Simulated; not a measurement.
# Tuning gaps by epitaxial strain

Plane-wave DFT, r2SCAN, scalar-relativistic PAW potentials, cutoff 500 eV, no spin-orbit coupling; no spin polarisation. Equal strain along a and b of the conventional cell, c and the atoms relaxed; gaps sought over the whole zone.

| crystal | strain: gap (eV) |
| --- | --- |
| SiC (P6_3mc) | -6.0 %: 1.720; -4.0 %: 2.089; -2.0 %: 2.397; +0.0 %: 2.652; +2.0 %: 2.783; +4.0 %: 2.594; +6.0 %: 2.314 |
| ZnS (P6_3mc) | -3.0 %: 2.746; -2.0 %: 2.778; -1.0 %: 2.787; +0.0 %: 2.777; +1.0 %: 2.753; +2.0 %: 2.657; +3.0 %: 2.555 |
| Na₂Te (Fm-3m) | -4.5 %: 2.741; -3.0 %: 2.728; -1.5 %: 2.702; +0.0 %: 2.668; +1.5 %: 2.579; +3.0 %: 2.490; +4.5 %: 2.402 |
| TiO₂ (I4_1/amd) | -3.0 %: 2.882; -2.0 %: 2.756; -1.0 %: 2.637; +0.0 %: 2.529; +1.0 %: 2.432; +2.0 %: 2.350; +3.0 %: 2.279 |
| AlN (P6_3mc) | -4.5 %: 5.313; -3.0 %: 5.296; -1.5 %: 5.201; +0.0 %: 4.880; +1.5 %: 4.560; +3.0 %: 4.248; +4.5 %: 3.950 |

Question: What are the slopes on either side of zero strain, and why can they differ?

Answer: SiC (P6_3mc) +128 and +66; ZnS (P6_3mc) -10 and -24; Na₂Te (Fm-3m) -23 and -59; TiO₂ (I4_1/amd) -108 and -97; AlN (P6_3mc) -214 and -213 meV per % (over the first step on the compressive side, then on the tensile side; a positive slope means the gap grows as the plane is stretched). The slope drops from the first side to the second in SiC (P6_3mc), Na₂Te (Fm-3m). The gap is the smallest distance between any valence top and conduction valley, so its slope drops where another pair takes over. In Na₂Te (Fm-3m) the shear part of the strain lowers the cubic symmetry and splits a degenerate band edge or a set of equal valleys, and whichever member moves into the gap sets it on each side of zero. In SiC (P6_3mc) the strain keeps the symmetry, so nothing splits at zero; most likely two bands or valleys cross within a step of it. Relaxations kept the strained cell's symmetry, so distortions at large strain weren't sought, and coherent films seldom hold more than 2 to 3 %. Splitting by shear is how strain cuts scattering and transport mass in Si and Ge channels; masses under strain weren't computed. The slope of one pair of band edges is as a rule more reliable than the Kohn–Sham gap, while the strain at which pairs cross shifts with the functional.

Spin-orbit coupling, left out, matters for the members with heavy elements.

Cost: about 45 core-minutes for the runs cited, on Arm Neoverse V1, Arm Neoverse V2, AMD EPYC 7R43 (Zen 3) (shared hosts).